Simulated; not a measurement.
**NaNiO2 under changes of volume**

One of the cells (9.977 Å³/atom); the others are scaled copies at fixed shape and fractional positions:

```
Ni Na O
1.0
     2.66500   -1.43000    0.00000
     2.66500    1.43000    0.00000
    -1.95766    0.00000    5.23600
Ni Na O
1 1 2
Direct
  0.00000 0.00000 0.00000
  0.50000 0.50000 0.50000
  0.72200 0.72200 0.20500
  0.27800 0.27800 0.79500
```

| Item | Value |
| --- | --- |
| Program | unnamed code |
| Functional | PBE |
| Potentials or basis | built-in PAW |
| Cutoff | 420 eV (not typed: the program's choice for these potentials) |
| k mesh | 11 × 11 × 5 |
| Occupations | fermi-dirac, width 0.05 eV |
| Spin | collinear spin, ferromagnetic start |
| Starting moments | [1.0, 0.0, 0.0, 0.0] μB |

| volume (Å³/atom) | energy over the lowest point (meV/atom) | pressure (GPa) | largest force (eV/Å) |
| --- | --- | --- | --- |
| 9.378 | 17.00 | 10.0 | 0.558 |
| 9.578 | ? | ? | ? |
| 9.778 | 1.49 | 2.8 | 0.818 |
| 9.977 | 0.00 | -0.3 | 0.930 |
| 10.177 | 2.14 | -3.0 | 1.032 |
| 10.376 | 7.43 | -5.4 | 1.124 |
| 10.576 | 15.60 | -7.6 | 1.207 |

Problem. What does the run at 9.578 Å³/atom give?

Solution. Energy over the lowest point 7.00 meV/atom; pressure 6.2 GPa; largest force 0.694 eV/Å.

Worked out: A Birch-Murnaghan fit of order 3 (a polynomial in V^(-2/3)) to the other rows has its minimum at 9.96 Å³/atom with B0 = V·E''(V) = 145 GPa and B' = 4.7 at fixed shape and positions, which overstates the stiffness. It gives 6.98 meV/atom at 9.578 Å³/atom, against the run's 7.00, and -dE/dV = 6.1 GPa, against 6.2.

Energies are extrapolated to zero smearing.

Caveats: a cell with one magnetic atom can't hold antiferromagnetic order, which such compounds often take; forces of over 1 eV/Å show positions far from the minimum, so gaps and moduli don't describe the material at rest (some runs).

Timing: 7 timed runs behind this (PBE single point; inputs of 4 atoms) took 22 to 32 s of wall time each (median 30 s), on one thread of Intel Xeon at 2.3 GHz. Launch command: `dft run input.yaml --threads 1 --pin off --max-ram 3584MiB --backend cpu --events-out ev --progress --plain --runs-dir out`. The hosts were shared with other jobs. The program was a development build.
